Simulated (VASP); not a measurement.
InP in VASP: convergence with ENCUT

The system is InP.

```xyz
2
Lattice="0.0000 2.9305 2.9305 2.9305 0.0000 2.9305 2.9305 2.9305 0.0000" Properties=species:S:1:pos:R:3 pbc="T T T"
In   -0.0063   -0.0193   -0.0126
P     4.3826    4.3960    4.3771
```

The cell isn't the ideal one: atoms moved at random, drawn with an rms of 0.02 Å.

| Item | Value |
| --- | --- |
| Program | VASP 6.6.1 |
| Task | single point |
| Functional | PBE |
| Potentials or basis | VASP PAW PBE potentials, release 64 (In_d, P) |
| Cutoff | 200 eV |
| k mesh | 6 × 6 × 6 |
| Occupations | gaussian, width 0.02 eV |
| Spin | no spin polarisation |

These are the settings of the first run; the series varies ENCUT, with any setting tied to it.

Hardware: 1 thread of AMD EPYC 7R43 64-Core Processor (Zen 3), with other jobs on the host.

```tsv
ENCUT	energy less the tightest run, at zero smearing (meV/atom)	largest force (eV/Å)	gap on the mesh (eV)	SCF cycles	CPU time (s)	peak memory (GiB)
200 eV	66.15	0.176	0.663	16	28	0.1
250 eV	3.28	0.180	0.669	16	46	0.12
300 eV	1.44	0.180	0.672	16	53	0.12
350 eV	1.04	0.179	0.674	16	82	0.14
400 eV	0.06	0.179	0.675	16	80	0.15
450 eV	-0.11	0.180	0.675	16	99	0.17
500 eV	0.04	0.180	0.675	16	90	0.18
600 eV	0.02	0.179	0.675	16	180	0.21
800 eV	0.00	0.179	0.675	16	250	0.3
```

Against the tightest run, the energy stays within 1 meV/atom from 400 eV on; the largest force stays within 0.005 eV/Å from 200 eV on; the gap on the mesh stays within 0.01 eV from 250 eV on. The tightest run that finished is the yardstick and may itself not be fully converged.

Caveat, for the tightest run too: spin-orbit coupling is left out, which moves the levels of the heavy elements.
